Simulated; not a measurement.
Here is a calculation.

input

```
crystal:
  lattice:
    - [3.9754087609, 0.0, 0.0]
    - [1.986098734, 3.4440312671, 0.0]
    - [0.0164400351, 0.028333768, 9.864078364]
  atoms:
    - { symbol: In, position: [0.66684806, 0.66583123, 0.1896293] }
    - { symbol: In, position: [0.33315194, 0.33416877, 0.8103707] }
    - { symbol: Se, position: [0.6665612, 0.66881569, 0.67634528] }
    - { symbol: Se, position: [0.3334388, 0.33118431, 0.32365472] }
    - { symbol: Se, position: [0.0, 0.0, 0.0] }
hamiltonian:
  xc: hse06
  pseudopotentials: { kind: paw }
kpoints:
  mp_grid: { grid: [6, 6, 2] }
  band_path:
    path:
      - [[0.0, 0.0, 0.5], [0.0, 0.0, 0.0], [0.5, 0.0, 0.0]]
      - [[0.5, 0.0, 0.5], [0.0, 0.0, 0.0], [0.0, 0.5, 0.0]]
      - [[0.0, 0.5, 0.5], [0.0, 0.0, 0.0], [0.5, 0.5, 0.0]]
      - [[0.5, 0.5, 0.5], [0.0, 0.0, 0.0]]
    npoints: 4
scf:
  occupations: { method: fermi_dirac, width: 0.05 }
  n_extra_bands: 12
output:
  forces: true
  stress: true
  eigenvalues: true
  fatbands: false
```

Problem. What does it give for the band gap along the path?

Solution. 0.92 eV, indirect (least direct gap 1.21 eV).

Problem. What does it give for the band gap on the k mesh?

Solution. 0.82 eV, indirect (least direct gap 1.21 eV).

Problem. Estimate the largest force.

Solution. 0.137 eV/Å.

Problem. What does it give for the pressure?

Solution. -0.4 GPa.

Forces on the atoms (eV/Å):
```
In  -0.003 -0.003  0.050
In   0.003  0.003 -0.050
Se  -0.002 -0.002  0.137
Se   0.002  0.002 -0.137
Se   0.000  0.000  0.000
```

Caveat: spin-orbit coupling is left out, which moves the levels of the heavy elements; the PAW data sets come from PBE, with cores solved anew for the run's functional, which leaves a small shift of forces and pressure; the thresholds are loose for stress.

Run time: a run of the HSE06 band structure behind this (5 atoms in its input) took 2 min of wall time on one NVIDIA H100 GPU, with 2 threads of AMD EPYC 7R13 (Zen 3). The host was shared, so the time is rough. The program was a development build.
